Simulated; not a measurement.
# SrMn2P2 (P-3m1): further runs

Runs on SrMn2P2. Level: PBE. Tasks: single point.

Everything below comes from runs of the program. Logs are shortened: lines on timing, memory, paths and dates and some standing lists are left out, and cuts for length are marked.

**Measured values to compare with.**

“First-order transitions at the Neel temperatures of trigonal SrMn2P2 and CaMn2P2 single crystals containing corrugated-honeycomb Mn sublattices”, 2021, arxiv:2105.02394 reports, for a bulk crystal of SrMn2P2: band gap 0.124 ± 0.003 eV (from transport).

How close the calculation comes is told below.

### 1 Starting point

Symmetry: P-3m1, No. 164, trigonal system. Conventional cell: a = 3.852 Å, b = 3.852 Å, c = 7.126 Å, α = 90.00°, β = 90.00°, γ = 120.00°. Around Sr (site symmetry -3m) lie 6 P at 3.06 Å. Around Mn (site symmetry 3m) lie 4 P at 2.27 to 2.32 Å. P (site symmetry 3m) has 4 Mn at 2.27 to 2.32 Å as nearest neighbours.

The cell is a database's computed one.

### 2 Single point, PBE, collinear spin, ferromagnetic start

Contents of input.yaml:

```yaml
crystal:
  lattice:
    - [3.8517263772, 0.0, 0.0]
    - [-1.9258631886, 3.3356928911, 0.0]
    - [0.0, 0.0, 7.125747]
  atoms:
    - { symbol: Sr, position: [0.0, 0.0, 0.0] }
    - { symbol: Mn, position: [0.3333333333, 0.6666666667, 0.612226], spin: 4.0 }
    - { symbol: Mn, position: [0.6666666667, 0.3333333333, 0.387774], spin: 4.0 }
    - { symbol: P, position: [0.3333333333, 0.6666666667, 0.294059] }
    - { symbol: P, position: [0.6666666667, 0.3333333333, 0.705941] }
hamiltonian:
  xc: pbe
  pseudopotentials: { kind: paw }
magnetization:
  spin_polarized: true
kpoints:
  mp_grid: { grid: [8, 8, 4] }
scf:
  occupations: { method: gaussian, width: 0.013 }
output:
  forces: true
  stress: true
  eigenvalues: true
```

Potentials or basis: built-in PAW.

Started as:

```sh
> dft run input.yaml --threads 2 --pin off --max-ram 5632MiB --backend cpu --events-out ev --progress --plain --runs-dir out
```

Output:

```text
Warning: RAYON_NUM_THREADS=2 ignored (pool sized by the plan → 2); use --threads N
Engine: dft, x86_64-unknown-linux-gnu
Pseudopotentials: kind: paw
Pseudopotential: Sr, paw, valence charge 10, recommended cutoff 420 eV (normal), Sr.paw
Pseudopotential: Mn, paw, valence charge 15, recommended cutoff 420 eV (normal), Mn.paw
Pseudopotential: P, paw, valence charge 5, recommended cutoff 420 eV (normal), P.paw
Functional definition: PBE
  parameter kappa = 0.804
  parameter beta = 0.06672455060314922
  exchange = pbe_x(kappa = kappa, mu = beta*pi^2/3)
  correlation = pbe_c(beta = beta)
Crystal: 5 atoms, lattice volume = 91.553 Å³
Basis set: ecut = 420 eV, 1811 PW (Γ), exchange–correlation on 54×54×96 points (8 copies of the dense FFT grid, shifted against one another)
Bands: 35, of which v1, the nominal top of the filled ones, is band 25 counted from 1 (24 counted from 0)
Symmetry: 12 space group operations
Space group: P-3m1 (ITA 164), of the structure as read, at distance tolerance 4.5e-5 Å
Magnetic group: BNS 164.85 (UNI 1315), of the structure as read, at distance tolerance 4.5e-5 Å
k-points: 35 of 256
Non-local potential: Sr, projectors of the file, l = 0: 3, l = 1: 2, l = 2: 2
Non-local potential: Mn, projectors of the file, l = 0: 3, l = 1: 2, l = 2: 3, l = 3: 1
Non-local potential: P, projectors of the file, l = 0: 2, l = 1: 2, l = 2: 2
PAW form: soft (Blöchl's): semilocal exchange-correlation on the pseudo side does not see the compensation charge
PAW one-centre angular grid: Sr, 110 points (default); XC on 64 Gauss nodes
PAW one-centre angular grid: Mn, 590 points (default); XC on 64 Gauss nodes
PAW one-centre angular grid: P, 110 points (default); XC on 64 Gauss nodes
Initial density: superposition of atomic densities (chi_scale 0.1, normalization cell, long waves kept (reshape's long-wave potential 0.15 eV rms))
Starting moments: Σ|m| = 8 μB on 2 of 5 sites
Initial wavefunctions: pseudopotential atomic-orbital guess
Functional: x = pbe(κ = 0.804, μ = 0.2195149727645171), c = pbe(β = 0.06672455060314922)
SCF iter   1: F=—  HF=-12858.414979 eV  |F-HF|=—  |Δ(HF+E_count)|=         —  Δρ=1.19e-1 (↑1.19e-1 ↓6.00e-2)  dr2=1.09e1  dr2_m=6.36e0  M=4.091 μB ∫|m|=4.761 μB  β_m=0.30  ethr=3.10e-3  ⟨swp⟩=9.5  Hψ=13395  notcnv=0
Mixer restart at iter 1: flushing history
preconditioner: auto → Kerker (q_TF=auto, 2.467 Å⁻¹)  [metal: Δε(μ)=0.007 eV  Ē_g=9.450 eV  σ=0.013 eV  W_gap=0.27  n_scr=22 (ndim 8)  ℏωp=22.0 eV  f_vac=0.000  D(μ)=3.26/eV (n_scr^D=22)]
spin=Collinear: Kerker preconditioning applied to the charge; magnetization (m = ρ↑ − ρ↓) channel mixes plain (no charge-response kernel on spin).
SCF iter   2: F=—  HF=-12855.635525 eV  |F-HF|=—  |Δ(HF+E_count)|=    2.78e0  Δρ=5.23e-2 (↑5.23e-2 ↓5.11e-2)  dr2=2.93e0  dr2_m=2.07e0  M=4.416 μB ∫|m|=5.100 μB  β_m=0.44  ethr=3.10e-3  ⟨swp⟩=3.2  Hψ=4749  notcnv=0  defer=254
SCF iter   3: F=—  HF=-12855.999614 eV  |F-HF|=—  |Δ(HF+E_count)|=   3.64e-1  Δρ=2.60e-2 (↑2.20e-2 ↓2.60e-2)  dr2=5.44e-1  dr2_m=4.37e-1  M=4.403 μB ∫|m|=5.019 μB  β_m=0.58  ethr=3.10e-3  ⟨swp⟩=2.4  Hψ=3494  notcnv=0  defer=255
SCF iter   4: F=—  HF=-12856.473123 eV  |F-HF|=—  |Δ(HF+E_count)|=   4.74e-1  Δρ=9.12e-3 (↑3.94e-3 ↓9.12e-3)  dr2=2.73e-1  dr2_m=1.23e-2  M=4.235 μB ∫|m|=4.835 μB  β_m=0.79  ethr=1.09e-3  ⟨swp⟩=3.0  Hψ=4047  notcnv=0  defer=254
SCF iter   5: F=—  HF=-12856.404921 eV  |F-HF|=—  |Δ(HF+E_count)|=         —  Δρ=8.65e-3 (↑4.18e-3 ↓8.65e-3)  dr2=1.06e-1  dr2_m=6.71e-3  M=4.171 μB ∫|m|=4.698 μB  β_m=0.79  ethr=5.46e-4  ⟨swp⟩=3.0  Hψ=4184  notcnv=0  defer=253
Mixer restart at iter 5: flushing history
SCF iter   6: F=—  HF=-12856.478849 eV  |F-HF|=—  |Δ(HF+E_count)|=   7.39e-2  Δρ=7.04e-3 (↑7.04e-3 ↓1.34e-3)  dr2=3.08e-2  dr2_m=1.01e-2  M=4.212 μB ∫|m|=4.771 μB  β_m=0.69  ethr=2.11e-4  ⟨swp⟩=3.0  Hψ=5442  notcnv=0  defer=258
SCF iter   7: F=—  HF=-12856.457677 eV  |F-HF|=—  |Δ(HF+E_count)|=   2.12e-2  Δρ=2.26e-3 (↑1.98e-3 ↓2.26e-3)  dr2=1.76e-2  dr2_m=4.31e-5  M=4.173 μB ∫|m|=4.724 μB  β_m=0.68  ethr=6.16e-5  ⟨swp⟩=3.0  Hψ=4993  notcnv=0  defer=258
SCF iter   8: F=—  HF=-12856.460104 eV  |F-HF|=—  |Δ(HF+E_count)|=   2.43e-3  Δρ=9.56e-4 (↑7.90e-4 ↓9.56e-4)  dr2=3.45e-3  dr2_m=1.18e-5  M=4.176 μB ∫|m|=4.733 μB  β_m=0.74  ethr=3.51e-5  ⟨swp⟩=2.1  Hψ=3316  notcnv=0  defer=258
SCF iter   9: F=—  HF=-12856.460044 eV  |F-HF|=—  |Δ(HF+E_count)|=   6.01e-5  Δρ=2.10e-4 (↑2.10e-4 ↓9.90e-5)  dr2=3.37e-5  dr2_m=1.59e-5  M=4.182 μB ∫|m|=4.742 μB  β_m=0.87  ethr=6.89e-6  ⟨swp⟩=2.4  Hψ=3543  notcnv=0  defer=258
SCF iter  10: F=—  HF=-12856.460062 eV  |F-HF|=—  |Δ(HF+E_count)|=   1.74e-5  Δρ=3.79e-5 (↑2.85e-5 ↓3.79e-5)  dr2=6.00e-6  dr2_m=4.52e-7  M=4.182 μB ∫|m|=4.742 μB  β_m=0.94  ethr=6.73e-8  ⟨swp⟩=2.3  Hψ=3793  notcnv=0  defer=258
SCF iter  11: F=—  HF=-12856.460063 eV  |F-HF|=—  |Δ(HF+E_count)|=   1.09e-6  Δρ=8.38e-6 (↑8.38e-6 ↓7.64e-6)  dr2=6.59e-7  dr2_m=1.31e-9  M=4.182 μB ∫|m|=4.742 μB  β_m=0.97  ethr=1.20e-8  ⟨swp⟩=2.1  Hψ=2949  notcnv=0  defer=258
SCF iter  12: F=—  HF=-12856.460063 eV  |F-HF|=—  |Δ(HF+E_count)|=   3.37e-8  Δρ=5.07e-6 (↑5.07e-6 ↓2.62e-6)  dr2=8.18e-8  dr2_m=1.93e-9  M=4.182 μB ∫|m|=4.742 μB  β_m=0.98  ethr=1.32e-9  ⟨swp⟩=2.1  Hψ=3018  notcnv=0  defer=258
SCF iter  13: F=-12856.460063 eV  HF=-12856.460063 eV  |F-HF|=5.48e-9  |Δ(HF+E_count)|=  1.02e-10  Δρ=1.12e-6 (↑1.08e-6 ↓1.12e-6)  dr2=6.35e-9  dr2_m=1.04e-11  M=4.182 μB ∫|m|=4.742 μB  ethr=1.64e-10  ⟨swp⟩=12.3  Hψ=12928  notcnv=0
SCF 1 converged in 13 iterations: F = -12856.460063 eV  dr2 = 6.35e-9
SCF converged after 13 iterations
Magnetization: 4.1817 μB (27.0909 up, 22.9091 down)
Absolute magnetization: 4.7432 μB (∫|ρ↑−ρ↓|, with the PAW one-centre terms)
Spin contamination: 0.1508 ħ² per cell (⟨S²⟩ above its minimum at these occupations)
Per-site moments (μB) at R_I (Å): [(0.004399347078476947, 1.2603832548045872), (1.9938297300961647, 0.9352107376214625), (1.9938297300961647, 0.9352107376214625), (-0.086482514563823, 0.9352107376214625), (-0.08648251456382385, 0.9352107376214625)]
Free energy (F): -12856.460063 eV
Harris-Foulkes:  -12856.460063 eV  (|F-HF|=5.48e-9)
Internal energy: -12856.459870 eV  (E = F + TS)
E sigma→0 (E₀):  -12856.459966 eV
Entropy (-TS):   -0.000193 eV (-0.039 meV/atom)
Fermi energy:    10.978918 eV
--- Per-component energies (eV) ---
  E_band       = -611.390084
  E_kinetic    = 1004.316105
  E_local      = -6413.836726  (includes V_loc(G=0)·N_el)
  E_nonlocal   = 752.612602
  E_hartree    = 2639.754091
  E_xc         = -527.096646
  E_vxc        = -579.226156  (∫ρ·V_xc dr)
  E_paw        = -6434.315615  (= ΣΔE_a)
  E_vpaw       = -654.756889  (= ΣTr[D̂ρ^β])
  E_aug_tail   = -0.000014  (compensation charges beyond the density's cutoff)
  E_ewald      = -3877.893667
  E_smearing   = -0.000193  (= −TS)
  E_closure    = -0.000000  (closes the sum)
  Σ components = -12856.460063   (vs F -12856.460063, Δ=0.00e0)
--- Forces (eV/Å), atoms counted from 1 ---
  atom   1  Sr     0.00000000    -0.00000000     0.00000000
  atom   2  Mn    -0.00000000    -0.00000000    -0.07699345
  atom   3  Mn     0.00000000     0.00000000     0.07699345
  atom   4  P      0.00000000    -0.00000000    -0.00403622
  atom   5  P     -0.00000000     0.00000000     0.00403622
  max |Σ_I F_I| component: 1.16e-18 eV/Å
--- Stress (GPa, compression-positive) ---
       -0.436068       0.000000       0.000000
        0.000000      -0.436068       0.000000
        0.000000       0.000000      -0.344943
  P = ⅓ Tr σ = -0.4057 GPa (-4.057 kbar)
--- Band table (eV; the first three rows and the last of 70) ---
  k-point 0 ↑: bands = ["-69.1744", "-69.1521", "-38.0207", "-38.0207", "-37.9610", "-37.9610", "-37.8252", "-37.7652", "-23.9785", "-6.1922", "-5.8945", "-5.8945", "-0.8898", "0.5355", "6.0161", "7.0033", "7.0033", "7.0940", "7.2909", "7.2909", "9.0661", "9.0661", "9.5939", "10.1434", "10.1434", "12.3342", "12.3342", "12.3900", "13.1825", "13.5716", "13.5716", "14.5926", "15.0631", "15.0631", "15.4049"]
  k-point 1 ↑: bands = ["-69.1744", "-69.1521", "-38.0207", "-38.0207", "-37.9610", "-37.9610", "-37.8252", "-37.7652", "-23.9785", "-6.1972", "-5.8945", "-5.8945", "-0.7505", "0.3473", "6.0918", "6.9727", "6.9727", "7.1750", "7.3233", "7.3233", "9.0989", "9.0989", "9.5953", "10.1096", "10.1096", "11.6049", "12.4121", "12.4121", "13.2388", "13.2388", "14.0771", "14.8704", "15.1124", "15.1124", "15.2886"]
  k-point 2 ↑: bands = ["-69.1744", "-69.1521", "-38.0207", "-38.0207", "-37.9610", "-37.9610", "-37.8252", "-37.7652", "-23.9785", "-6.2022", "-5.8945", "-5.8945", "-0.5428", "0.0928", "6.1604", "6.9469", "6.9469", "7.2695", "7.3510", "7.3510", "9.1331", "9.1331", "9.6020", "10.0750", "10.0750", "11.1545", "12.5636", "12.5636", "12.9006", "12.9006", "14.5448", "15.0101", "15.0886", "15.0886", "15.5551"]
  k-point 34 ↓: bands = ["-66.8674", "-66.8641", "-35.7732", "-35.7669", "-35.6862", "-35.6304", "-35.6199", "-35.5974", "-23.9305", "-6.3055", "-6.1635", "-6.0247", "0.5665", "0.7923", "6.4183", "6.5321", "7.3825", "7.4098", "8.0991", "8.1834", "9.8674", "10.3160", "10.6696", "10.7654", "11.4169", "11.8939", "11.9845", "12.5350", "12.7718", "13.5080", "14.3829", "15.0066", "16.8861", "17.1631", "17.7103"]
```

It took 9.7 s on 2 threads of Intel Xeon Platinum 8175M at 2.50GHz (Skylake/Cascade Lake), shared host; peak memory 0.53 GiB.

What came out:

* Free energy: -12856.4601 eV
* Pressure: -0.4 GPa
* Largest force: 0.077 eV/Å
* Band gap on the k mesh: none (metal or under the smearing width)
* Net moment: 4.18 μB per cell
* Absolute moment: 4.74 μB per cell
* Site moments: Sr +0.00; Mn +1.99; P -0.09 μB

Forces on the atoms (eV/Å):
```
Sr   0.000  0.000  0.000
Mn   0.000  0.000 -0.077
Mn   0.000  0.000  0.077
P    0.000  0.000 -0.004
P    0.000  0.000  0.004
```

Stress tensor (GPa, compression positive):
```
-0.44  0.00  0.00
 0.00 -0.44  0.00
 0.00  0.00 -0.34
```

Levels at points of the mesh, in eV from the Fermi level:
Spin up:
| k point | band 25 | band 26 | band 27 | band 28 | band 29 | band 30 |
| --- | --- | --- | --- | --- | --- | --- |
| (0.00, 0.00, 0.00) | -0.84 | 1.36 | 1.36 | 1.41 | 2.20 | 2.59 |
| (0.00, 0.00, -0.50) | -0.90 | 0.18 | 1.58 | 1.58 | 1.92 | 1.92 |
| (0.00, -0.50, 0.00) | -1.00 | -0.90 | -0.82 | -0.73 | 0.02 | 1.43 |
| (0.00, -0.50, -0.50) | -1.00 | -0.98 | -0.93 | -0.54 | 0.84 | 1.84 |
Spin down:
```tsv
k point	band 20	band 21	band 22	band 23	band 24	band 25	band 26	band 27
(0.00, 0.00, 0.00)	-2.88	-0.59	-0.59	0.52	0.89	0.89	1.70	2.54
(0.00, 0.00, -0.50)	-2.77	-0.45	-0.45	0.73	0.73	0.73	0.92	2.24
(0.00, -0.50, 0.00)	-2.39	-1.11	-0.81	-0.29	0.33	0.38	0.77	0.99
(0.00, -0.50, -0.50)	-2.60	-0.91	-0.67	-0.41	-0.08	0.68	0.77	1.04
```

Caveat: only a ferromagnetic start was run, and an antiferromagnetic order may lie lower in energy.

### 3 Single point, PBE, collinear spin, ferromagnetic start

input.yaml, as its differences from that of step 2:

```diff
@@ -19,3 +19,3 @@
 scf:
-  occupations: { method: gaussian, width: 0.013 }
+  occupations: { method: gaussian, width: 0.014 }
 output:
@@ -24 +24,5 @@
   eigenvalues: true
+  write_density: true
+  write_potential: true
+  elf: true
+  volumetric_format: npy
```

Potentials or basis: built-in PAW.

Started as:

```sh
> dft run input.yaml --threads 2 --pin off --max-ram 5632MiB --backend cpu --events-out ev --progress --plain --runs-dir out
```

Output:

```text
Warning: RAYON_NUM_THREADS=2 ignored (pool sized by the plan → 2); use --threads N
Engine: dft, x86_64-unknown-linux-gnu
Pseudopotentials: kind: paw
Pseudopotential: Sr, paw, valence charge 10, recommended cutoff 420 eV (normal), Sr.paw
[... 77 lines left out ...]
--- Stress (GPa, compression-positive) ---
       -0.434588       0.000000       0.000000
       -0.000000      -0.434588       0.000000
        0.000000       0.000000      -0.344675
  P = ⅓ Tr σ = -0.4046 GPa (-4.046 kbar)
--- Band table (eV; the first three rows and the last of 70) ---
  k-point 0 ↑: bands = ["-69.1745", "-69.1522", "-38.0207", "-38.0207", "-37.9611", "-37.9611", "-37.8252", "-37.7652", "-23.9785", "-6.1922", "-5.8945", "-5.8945", "-0.8898", "0.5355", "6.0161", "7.0033", "7.0033", "7.0940", "7.2909", "7.2909", "9.0660", "9.0660", "9.5939", "10.1434", "10.1434", "12.3342", "12.3342", "12.3899", "13.1824", "13.5716", "13.5716", "14.5925", "15.0631", "15.0631", "15.4049"]
  k-point 1 ↑: bands = ["-69.1745", "-69.1522", "-38.0207", "-38.0207", "-37.9611", "-37.9611", "-37.8252", "-37.7652", "-23.9785", "-6.1973", "-5.8945", "-5.8945", "-0.7505", "0.3473", "6.0917", "6.9727", "6.9727", "7.1750", "7.3233", "7.3233", "9.0989", "9.0989", "9.5953", "10.1095", "10.1095", "11.6049", "12.4121", "12.4121", "13.2388", "13.2388", "14.0771", "14.8703", "15.1124", "15.1124", "15.2885"]
  k-point 2 ↑: bands = ["-69.1745", "-69.1522", "-38.0207", "-38.0207", "-37.9610", "-37.9610", "-37.8252", "-37.7652", "-23.9785", "-6.2022", "-5.8945", "-5.8945", "-0.5428", "0.0929", "6.1604", "6.9469", "6.9469", "7.2695", "7.3510", "7.3510", "9.1331", "9.1331", "9.6020", "10.0750", "10.0750", "11.1545", "12.5636", "12.5636", "12.9006", "12.9006", "14.5447", "15.0101", "15.0886", "15.0886", "15.5550"]
  k-point 34 ↓: bands = ["-66.8673", "-66.8640", "-35.7731", "-35.7668", "-35.6861", "-35.6303", "-35.6198", "-35.5972", "-23.9305", "-6.3055", "-6.1635", "-6.0247", "0.5665", "0.7923", "6.4183", "6.5321", "7.3826", "7.4098", "8.0991", "8.1834", "9.8675", "10.3161", "10.6697", "10.7655", "11.4170", "11.8940", "11.9846", "12.5352", "12.7719", "13.5081", "14.3829", "15.0067", "16.8861", "17.1631", "17.7104"]
```

rho_z.tsv:

```text
# z_ang	rho[e/angstrom^3]	rho_spin[e/angstrom^3]
# format = dft-planar-average/11
# lattice	3.851726377	0.000000000	0.000000000
# lattice	-1.925863189	3.335692891	0.000000000
# lattice	0.000000000	0.000000000	7.125747000
# sites	5
# site	38	0.000000000	0.000000000	0.000000000
# site	25	0.000000000	2.223795261	4.362567583
# site	25	1.925863189	1.111897630	2.763179417
# site	15	0.000000000	2.223795261	2.095390037
# site	15	1.925863189	1.111897630	5.030356963
0.000000	5.052761e-1	2.128004e-3
0.148453	5.001349e-1	1.970839e-3
0.296906	4.734659e-1	1.581122e-3
0.445359	4.112022e-1	1.120264e-3
0.593812	3.239767e-1	7.048125e-4
0.742265	2.419623e-1	3.403302e-4
[... 40 lines left out ...]
6.828841	4.734659e-1	1.581122e-3
6.977294	5.001349e-1	1.970839e-3
```

Wall time 11 s (2 threads of Intel Xeon Platinum 8175M at 2.50GHz (Skylake/Cascade Lake), shared host); peak memory 0.53 GiB.

What came out:

| Quantity | Value |
| --- | --- |
| Free energy | -12856.4601 eV |
| Pressure | -0.4 GPa |
| Largest force | 0.077 eV/Å |
| Band gap on the k mesh | none (metal or under the smearing width) |
| Net moment | 4.18 μB per cell |
| Absolute moment | 4.74 μB per cell |
| Site moments | Sr +0.00; Mn +1.99; P -0.09 μB |

Forces in eV/Å, atoms in the order of the input:
```
Sr   0.000  0.000  0.000
Mn   0.000  0.000 -0.077
Mn   0.000  0.000  0.077
P    0.000  0.000 -0.004
P    0.000  0.000  0.004
```

Stress tensor (GPa, compression positive):
```
-0.43  0.00  0.00
 0.00 -0.43  0.00
 0.00  0.00 -0.34
```

Caveat: only a ferromagnetic start was run, and an antiferromagnetic order may lie lower in energy.

### 4 Comparison with measurements

Step 2. Against the measured gap of SrMn2P2, 0.124 eV (from transport; “First-order transitions at the Neel temperatures of trigonal SrMn2P2 and CaMn2P2 single crystals containing corrugated-honeycomb Mn sublattices”, 2021, arxiv:2105.02394), the calculated 0.00 eV is off by -0.12 eV. Spin-orbit coupling on Sr is left out. The value is that of PBE on a finite k mesh, which can miss the band edges, without temperature or zero-point motion. Semilocal functionals fall short of measured gaps as a rule. The run's magnetic order (collinear spin, ferromagnetic start) needn't be the measured crystal's. The cell is a database's relaxed one, not the measured one, which moves gaps too.

Step 3. A measured gap of SrMn2P2 is 0.124 eV (from transport; “First-order transitions at the Neel temperatures of trigonal SrMn2P2 and CaMn2P2 single crystals containing corrugated-honeycomb Mn sublattices”, 2021, arxiv:2105.02394); the calculated 0.00 eV misses it by -0.12 eV. Spin-orbit coupling on Sr is left out. The value is that of PBE on a finite k mesh, which can miss the band edges, without temperature or zero-point motion. Semilocal functionals fall short of measured gaps as a rule. The run's magnetic order (collinear spin, ferromagnetic start) needn't be the measured crystal's. The cell is a database's relaxed one, not the measured one, which moves gaps too.
